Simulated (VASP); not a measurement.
Cu3Sn under changes of volume

One of the cells (14.945 Å³/atom); the others are scaled copies at fixed shape and fractional positions:

```
Sn Cu
1.0
     0.00000    3.10344    3.10344
     3.10344    0.00000    3.10344
     3.10344    3.10344    0.00000
Sn Cu
1 3
Direct
  0.00000 0.00000 0.00000
  0.25000 0.25000 0.25000
  0.75000 0.75000 0.75000
  0.50000 0.50000 0.50000
```

The cell comes from a database or a generator and needn't be the stable form of this composition.

- Program: VASP 6.6.1
- Functional: PBEsol
- Potentials or basis: VASP PAW PBE potentials, release 64 (Sn_d, Cu)
- Cutoff: 520 eV
- k mesh: 8 × 8 × 8
- Occupations: fermi-dirac, width 0.05 eV
- Spin: no spin polarisation

```tsv
volume (Å³/atom)	energy over the lowest point (meV/atom)	pressure (GPa)
13.773	?	?
14.066	0.00	-1.3
14.359	4.35	-3.7
14.945	24.69	-7.6
15.238	39.75	-9.1
15.531	57.52	-10.5
```

Problem. What does the run at 13.773 Å³/atom give?

Solution. Energy over the lowest point 0.25 meV/atom; pressure 1.4 GPa.

Worked out: A Birch-Murnaghan fit of order 3 (a polynomial in V^(-2/3)) to the other rows has its minimum at 13.93 Å³/atom, just outside them, with B0 = V·E''(V) = 127 GPa and B' = 5.2. It gives 0.27 meV/atom at 13.773 Å³/atom, against the run's 0.25, and -dE/dV = 1.5 GPa, against 1.4.

Energies are extrapolated to zero smearing.

Caveats: the PAW data sets were made with another functional, which shifts forces and pressure a little.

Timing: 6 timed runs behind this (PBEsol equation of state; inputs of 4 atoms) took 24 to 41 s of wall time each (median 31 s), on one MPI rank of Intel Xeon 6975P-C (Granite Rapids). Launch command: `mpirun -np 1 vasp_std > vasp.out`. The hosts were shared, so the times are rough.
